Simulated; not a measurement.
Input and command of a calculation (plane waves; scalar-relativistic PAW potentials unless the input names others):

```yaml
crystal:
  lattice:
    - [3.701, 0.0, 0.0]
    - [0.0, 3.701, 0.0]
    - [0.0, 0.0, 3.701]
  atoms:
    - { symbol: Ga, position: [0.0, 0.0, 0.0], spin: -0.13 }
    - { symbol: Fe, position: [0.0, 0.5, 0.5], spin: 2.67 }
    - { symbol: Fe, position: [0.5, 0.0, 0.5], spin: 2.67 }
    - { symbol: Fe, position: [0.5, 0.5, 0.0], spin: 2.67 }
basis:
  ecutwfc: 420
kpoints:
  mp_grid: { grid: [12, 12, 12] }
hamiltonian:
  xc: pbe
scf:
  occupations: { method: gaussian, width: 1.0 }
  max_iter: 75
output:
  forces: true
  eigenvalues: true
  stress: true
magnetization:
  spin_polarized: true
relax:
  adjacent_minimum: "off"
  f_tol: 0.005
  max_steps: 80
  cell: { stress_tol: 0.05 }
```

```bash
dft run input.yaml --threads 1 --pin off --max-ram 2560MiB --backend cpu --events-out ev --progress --plain --runs-dir out
```

Abridged log:
```
Basis set: ecut = 420 eV, 1021 PW (Γ), exchange–correlation on 50×50×50 points (8 copies of the dense FFT grid, shifted against one another)
Bands: 44, of which v1, the nominal top of the filled ones, is band 31 counted from 1 (30 counted from 0)
Symmetry: 48 space group operations
k-points: 84 of 1728
SCF iter   1: F=—  HF=-17223.062090 eV  |F-HF|=—  |Δ(HF+E_count)|=         —  Δρ=4.15e-2 (↑3.70e-2 ↓4.15e-2) dr2=1.94e0  dr2_m=1.32e-1  M=6.999 μB ∫|m|=7.327 μB  β_m=0.30  ethr=3.10e-3  ⟨swp⟩=4.9  Hψ=23972  notcnv=0
Mixer restart at iter 1: flushing history
spin=Collinear: Kerker preconditioning applied to the charge; magnetization (m = ρ↑ − ρ↓) channel mixes plain (no charge-response kernel on spin).
SCF iter   2: F=—  HF=-17223.590107 eV  |F-HF|=—  |Δ(HF+E_count)|=   5.28e-1  Δρ=2.26e-2 (↑1.50e-2 ↓2.26e-2) dr2=5.72e-1  dr2_m=6.69e-2  M=6.976 μB ∫|m|=7.332 μB  β_m=0.41  ethr=3.10e-3  ⟨swp⟩=1.0  Hψ=8736  notcnv=0
SCF iter   3: F=—  HF=-17225.034125 eV  |F-HF|=—  |Δ(HF+E_count)|=    1.44e0  Δρ=1.31e-2 (↑8.54e-3 ↓1.31e-2) dr2=2.70e-1  dr2_m=2.19e-2  M=6.830 μB ∫|m|=7.234 μB  β_m=0.64  ethr=9.38e-4  ⟨swp⟩=1.0  Hψ=7392  notcnv=0
SCF iter   4: F=—  HF=-17225.809092 eV  |F-HF|=—  |Δ(HF+E_count)|=         —  Δρ=2.28e-2 (↑1.46e-2 ↓2.28e-2) dr2=1.05e-1  dr2_m=1.56e-1  M=6.216 μB ∫|m|=6.648 μB  β_m=0.64  ethr=4.42e-4  ⟨swp⟩=2.1  Hψ=11350  notcnv=0  defer=3
Mixer restart at iter 4: flushing history
SCF iter   5: F=—  HF=-17225.811823 eV  |F-HF|=—  |Δ(HF+E_count)|=   2.73e-3  Δρ=1.28e-2 (↑1.28e-2 ↓1.14e-2) dr2=2.40e-2  dr2_m=6.40e-2  M=6.086 μB ∫|m|=6.508 μB  β_m=0.82  ethr=1.72e-4  ⟨swp⟩=1.5  Hψ=8657  notcnv=0  defer=46
SCF iter   6: F=—  HF=-17225.821663 eV  |F-HF|=—  |Δ(HF+E_count)|=   9.84e-3  Δρ=9.52e-3 (↑9.52e-3 ↓3.36e-3) dr2=5.28e-2  dr2_m=5.04e-3  M=6.061 μB ∫|m|=6.476 μB  β_m=0.62  ethr=3.94e-5  ⟨swp⟩=2.0  Hψ=13331  notcnv=0  defer=49
SCF iter   7: F=—  HF=-17225.797971 eV  |F-HF|=—  |Δ(HF+E_count)|=   2.37e-2  Δρ=1.09e-3 (↑1.09e-3 ↓7.00e-4) dr2=9.29e-4  dr2_m=2.97e-5  M=5.987 μB ∫|m|=6.397 μB  β_m=0.81  ethr=3.94e-5  ⟨swp⟩=2.0  Hψ=13122  notcnv=0  defer=93
SCF iter   8: F=—  HF=-17225.798993 eV  |F-HF|=—  |Δ(HF+E_count)|=   1.02e-3  Δρ=4.11e-4 (↑4.11e-4 ↓3.72e-4) dr2=2.29e-4  dr2_m=4.66e-7  M=5.995 μB ∫|m|=6.404 μB  β_m=0.86  ethr=1.52e-6  ⟨swp⟩=2.0  Hψ=10123  notcnv=0  defer=96
   ...
SCF iter   3: F=—  HF=-17225.843135 eV  |F-HF|=—  |Δ(HF+E_count)|=   2.55e-8  Δρ=7.82e-6 (↑7.13e-6 ↓7.82e-6) dr2=2.34e-8  dr2_m=7.89e-9  M=5.550 μB ∫|m|=5.907 μB  β_m=0.52  ethr=7.61e-10  ⟨swp⟩=2.0  Hψ=9552  notcnv=0
SCF iter   4: F=—  HF=-17225.843135 eV  |F-HF|=—  |Δ(HF+E_count)|=   2.51e-8  Δρ=5.81e-6 (↑3.53e-6 ↓5.81e-6) dr2=5.66e-9  dr2_m=7.96e-9  M=5.550 μB ∫|m|=5.907 μB  β_m=0.76  ethr=3.84e-11  ⟨swp⟩=2.9  Hψ=15524  notcnv=0
SCF iter   5: F=—  HF=-17225.843135 eV  |F-HF|=—  |Δ(HF+E_count)|=   4.53e-8  Δρ=6.12e-6 (↑6.12e-6 ↓3.40e-6) dr2=2.43e-9  dr2_m=9.66e-9  M=5.549 μB ∫|m|=5.907 μB  β_m=0.88  ethr=9.29e-12  ⟨swp⟩=2.0  Hψ=13238  notcnv=0
SCF iter   6: F=—  HF=-17225.843135 eV  |F-HF|=—  |Δ(HF+E_count)|=   9.44e-9  Δρ=1.45e-6 (↑9.43e-7 ↓1.45e-6) dr2=1.81e-9  dr2_m=4.10e-11  M=5.549 μB ∫|m|=5.907 μB  β_m=0.87  ethr=3.99e-12  ⟨swp⟩=2.0  Hψ=10929  notcnv=0
SCF iter   7: F=—  HF=-17225.843135 eV  |F-HF|=—  |Δ(HF+E_count)|=  2.95e-10  Δρ=1.21e-6 (↑1.21e-6 ↓3.50e-7) dr2=6.61e-10  dr2_m=1.21e-10  M=5.549 μB ∫|m|=5.907 μB  β_m=0.75  ethr=2.96e-12  ⟨swp⟩=2.0  Hψ=13198  notcnv=0
SCF iter   8: F=—  HF=-17225.843135 eV  |F-HF|=—  |Δ(HF+E_count)|=  1.35e-10  Δρ=6.10e-7 (↑6.10e-7 ↓1.31e-7) dr2=1.08e-10  dr2_m=4.74e-11  M=5.549 μB ∫|m|=5.907 μB  β_m=0.87  ethr=1.08e-12  ⟨swp⟩=2.0  Hψ=9207  notcnv=0
SCF iter   9: F=—  HF=-17225.843135 eV  |F-HF|=—  |Δ(HF+E_count)|=  3.27e-11  Δρ=1.44e-7 (↑1.44e-7 ↓5.65e-8) dr2=1.31e-11  dr2_m=9.87e-13  M=5.549 μB ∫|m|=5.907 μB  β_m=0.94  ethr=1.00e-12  ⟨swp⟩=1.0  Hψ=7392  notcnv=0
SCF iter  10: F=-17225.843135 eV  HF=-17225.843135 eV  |F-HF|=0.00e0  |Δ(HF+E_count)|=  3.64e-12  Δρ=6.09e-8 (↑6.09e-8 ↓6.04e-8) dr2=6.07e-12  dr2_m=1.25e-14  M=5.549 μB ∫|m|=5.907 μB  ethr=1.00e-12  ⟨swp⟩=3.1  Hψ=22717  notcnv=0
SCF 5 converged in 10 iterations: F = -17225.843135 eV  dr2 = 6.07e-12
SCF converged after 10 iterations
Magnetization: 5.5493 μB (33.2746 up, 27.7254 down)
Absolute magnetization: 5.9022 μB (∫|ρ↑−ρ↓|, with the PAW one-centre terms)
Spin contamination: 0.1127 ħ² per cell (⟨S²⟩ above its minimum at these occupations)
Per-site moments (μB) at R_I (Å): [(-0.07650271, 1.06316770), (1.88737784, 1.06316770), (1.88737784, 1.06316770), (1.88737784, 1.06316770)]
Free energy (F): -17225.843135 eV
Harris-Foulkes:  -17225.843135 eV  (|F-HF|=0.00e0)
Internal energy: -17223.520798 eV  (E = F + TS)
E sigma→0 (E₀):  -17224.681966 eV
Entropy (-TS):   -2.322337 eV (-580.584 meV/atom)
Fermi energy:    17.168874 eV
--- Forces (eV/Å), atoms counted from 1 ---
  atom   1  Ga     0.00000000     0.00000000     0.00000000
  atom   2  Fe     0.00000000     0.00000000     0.00000000
  atom   3  Fe     0.00000000     0.00000000     0.00000000
  atom   4  Fe     0.00000000     0.00000000     0.00000000
--- Stress (GPa, compression-positive) ---
       -0.001844       0.000000       0.000000
        0.000000      -0.001844       0.000000
        0.000000       0.000000      -0.001844
  P = ⅓ Tr σ = -0.0018 GPa (-0.018 kbar)
--- Relaxed structure (4 steps of the walk, 4 accepted, 1 SCFs on fresh bases) ---
  F+E_penalty+E_count = -17225.84313490 eV   max|allowed force component| = 2.153e-29 eV/Å   (the final SCF, on the basis selected at the relaxed cell)
  cell:  # Å, volume = 48.4260 Å³
    - [3.64496044, 0.0, 0.0]
    - [0.0, 3.64496044, 0.0]
    - [0.0, 0.0, 3.64496044]
  atoms:
    - { symbol: Ga, position: [0.0, 0.0, 0.0] }
    - { symbol: Fe, position: [0.0, 0.5, 0.5] }
    - { symbol: Fe, position: [0.5, 0.0, 0.5] }
    - { symbol: Fe, position: [0.5, 0.5, 0.0] }
```

Problem. What should be changed?

Solution. The fault is a smearing of electronvolts (scf.occupations: {"method": "gaussian", "width": 0.1} → {"method": "gaussian", "width": 1.0}, the first being the value of the sound run). Setting it back cures it. The run converged all the same, with an energy at zero smearing 74.77 meV/atom above the reference's, a relaxed volume of 12.11 Å³/atom, pressure 0.00 GPa, largest force 0.000 eV/Å, no gap on the mesh, so convergence alone doesn't show that an input is right. A reference run from the same start on usual settings converged, and the end of its own relaxation has a relaxed volume of 12.21 Å³/atom, pressure 0.00 GPa, largest force 0.000 eV/Å, no gap on the mesh.

It took 2.1 min on 1 thread of Arm Neoverse V2, with other jobs on the host, peak memory 0.55 GiB.